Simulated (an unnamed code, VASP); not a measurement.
Given: the input of a run of VASP 6.6.1 on Ga3Se.

File INCAR:

```
PREC = Accurate
ENCUT = 520
EDIFF = 1E-6
ISMEAR = -1
SIGMA = 0.05
LREAL = False
LASPH = True
NELM = 80
ALGO = Normal
ISIF = 2
LWAVE = False
LCHARG = False
GGA = PE
NBANDS = 30
```

Contents of KPOINTS:

```
Automatic mesh
0
Gamma
  6 6 6
```

The input POSCAR:

```
Ga3Se
1.0
    4.4324650000      0.0000000000      0.0000000000
    0.0000000000      4.4324650000      0.0000000000
    0.0000000000      0.0000000000      4.4324650000
Se Ga
1 3
Direct
    0.0009510000      0.0023570000      0.0027340000
    0.5122880000      0.4914970000     -0.0003980000
    0.5063790000      0.0011830000      0.4970060000
    0.0050230000      0.4984880000      0.4909640000
```

Potentials or basis: VASP PAW PBE potentials, release 64 (Se, Ga_d).

Command:

```console
$ cat potpaw_PBE.64/Se/POTCAR potpaw_PBE.64/Ga_d/POTCAR > POTCAR
$ mpirun -np 1 vasp_std > vasp.out
```

Translate it to the unnamed code. Potentials there: unnamed-code PAW.

As run (the cutoff follows the program's own potentials):

File input.yaml:

```yaml
crystal:
  lattice:
    - [4.432465, 0.0, 0.0]
    - [0.0, 4.432465, 0.0]
    - [0.0, 0.0, 4.432465]
  atoms:
    - { symbol: Se, position: [0.000951, 0.002357, 0.002734] }
    - { symbol: Ga, position: [0.512288, 0.491497, -0.000398] }
    - { symbol: Ga, position: [0.506379, 0.001183, 0.497006] }
    - { symbol: Ga, position: [0.005023, 0.498488, 0.490964] }
hamiltonian:
  xc: pbe
  pseudopotentials: { kind: paw }
kpoints:
  mp_grid: { grid: [6, 6, 6] }
scf:
  occupations: { method: fermi_dirac, width: 0.05 }
output:
  forces: true
  stress: true
  eigenvalues: true
```

Potentials or basis: unnamed-code PAW.

The run is started by

```bash
$ dft run input.yaml --threads 2 --pin off --max-ram 5120MiB --backend cpu --events-out ev --progress --plain --runs-dir out
```

Both were run:

|  | VASP | unnamed code | unnamed code less VASP |
| --- | --- | --- | --- |
| gap on the k mesh at the Fermi level (eV) | none | none | - |
| pressure (GPa) | -0.4 | -0.5 | -0.08 |
| rms of the force components (eV/Å) | 0.040 | 0.040 | -0.0005 |

Atom by atom the forces differ by 0.001 eV/Å (rms over components). A gap of «none» marks a metal or a gap that the smearing closes. The two sets of potentials don't hold the same shells in valence.

Time and hardware:

- unnamed code: 31 s of wall time on 2 threads of an AMD EPYC (Zen 3), started by `dft run input.yaml --threads 2 --pin off --max-ram 5120MiB --backend cpu --events-out ev --progress --plain --runs-dir out`.

Each time is that of a single run on a shared host, so it is rough. A time includes anything else that the run computed. The unnamed code was a development build.
